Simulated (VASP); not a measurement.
Runs of VASP 6.6.1 on TlCl. It takes space group Amm2 (No. 38, orthorhombic). The conventional cell has a = 3.834 Å, b = 5.422 Å, c = 5.422 Å, α = 90.00°, β = 90.00°, γ = 90.00°. Tl (site symmetry mm2) is surrounded by 8 Cl at 3.28 to 3.36 Å. Cl (site symmetry mm2) has 8 Tl at 3.28 to 3.36 Å as nearest neighbours. 

```tsv
cell	gap on the mesh (eV)	pressure (GPa)	largest force (eV/Å)
all Tl atoms moved +0.050 Å, as atom 1 along Cartesian [1 1 0]	1.85	-3.1	0.01
all Tl atoms moved +0.175 Å, as atom 1 along Cartesian [1 1 0]	1.86	-3.0	0.01
all Tl atoms moved -0.200 Å, as atom 1 along Cartesian [1 1 0]	1.87	(a)	-
all Tl atoms moved +0.125 Å, as atom 1 along Cartesian [1 1 0]	1.85	-3.1	0.01
```

Alike in all rows: task single point; level LDA; potentials or basis VASP PAW LDA potentials, release 64 (Tl_d, Cl); no spin polarisation; k mesh 8 × 8 × 8; cutoff (eV) 520; smearing gaussian 0.05 eV.

Estimate the missing entries.

(a) -2.9.

Caveats: spin-orbit coupling is left out, which as a rule narrows the gap of such compounds by several tenths of an eV.

A k mesh can miss the band edges, and the runs leave out spin-orbit coupling on Tl.

Run times: 4 timed runs behind this (LDA single point; inputs of 2 atoms) needed 38 to 49 s of wall time each, on one MPI rank of AMD EPYC 9R45 (Zen 5). Launch command: `mpirun -np 1 vasp_std > vasp.out`. The hosts were shared, so the times are rough.
